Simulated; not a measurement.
BaZn2As2:

```
Ba As Zn
1.0
    -2.05379    2.05379    6.81097
     2.05379   -2.05379    6.81097
     2.05379    2.05379   -6.81097
Ba As Zn
1 2 2
Direct
  0.00000 0.00000 0.00000
  0.36139 0.36139 0.00000
  0.63861 0.63861 0.00000
  0.25000 0.75000 0.50000
  0.75000 0.25000 0.50000
```

The cell is a database's computed one.

* Program: an electronic-structure code
* Task: relaxation of cell and atoms
* Functional: revPBE
* Dispersion: D4
* Potentials or basis: built-in PAW
* Cutoff: 420 eV (not typed: the program's choice for these potentials)
* k mesh: 9 × 9 × 9
* Occupations: fermi-dirac, width 0.05 eV
* Spin: no spin polarisation

At the start: volume 22.98 Å³/atom.

Where does the relaxation end?

It ends after 4 steps and the volume is 22.55 Å³/atom (-1.9 %); space group I4/mmm (No. 139, to 0.05 Å).

The path:
| step | energy change (eV) | largest force (eV/Å) | volume (Å³) |
| --- | --- | --- | --- |
| 1 | 0.0000 | 0.3565 | 114.92 |
| 2 | -0.0181 | 0.1326 | 111.67 |
| 3 | -0.0213 | 0.0057 | 112.75 |
| 4 | -0.0206 | 0.0060 | 112.75 |

Final structure:
```
CELL_PARAMETERS angstrom
-2.04538 2.04538 6.73788
2.04538 -2.04538 6.73788
2.04538 2.04538 -6.73788
ATOMIC_POSITIONS crystal
Ba 0.00000 0.00000 0.00000
As 0.36506 0.36506 0.00000
As 0.63494 0.63494 0.00000
Zn 0.25000 0.75000 0.50000
Zn 0.75000 0.25000 0.50000
```

Caveat: the plane-wave basis is chosen anew once the cell has moved, so the energies of steps on either side of that aren't comparable; pairwise dispersion overbinds metals, which lowers pressure and volume; the PAW data sets come from PBE, with cores solved anew for the run's functional, which leaves a small shift of forces and pressure.

Run time: the revPBE+D4 cell relaxation behind this (5 atoms in its input) took 16 s (wall time) on 2 threads of AMD EPYC 9R45 (Zen 5), with a peak memory of 0.7 GiB. Command: `dft run input.yaml --threads 2 --pin off --max-ram 5632MiB --backend cpu --events-out ev --progress --plain --runs-dir out`. The host was shared with other jobs. The program was a development build.
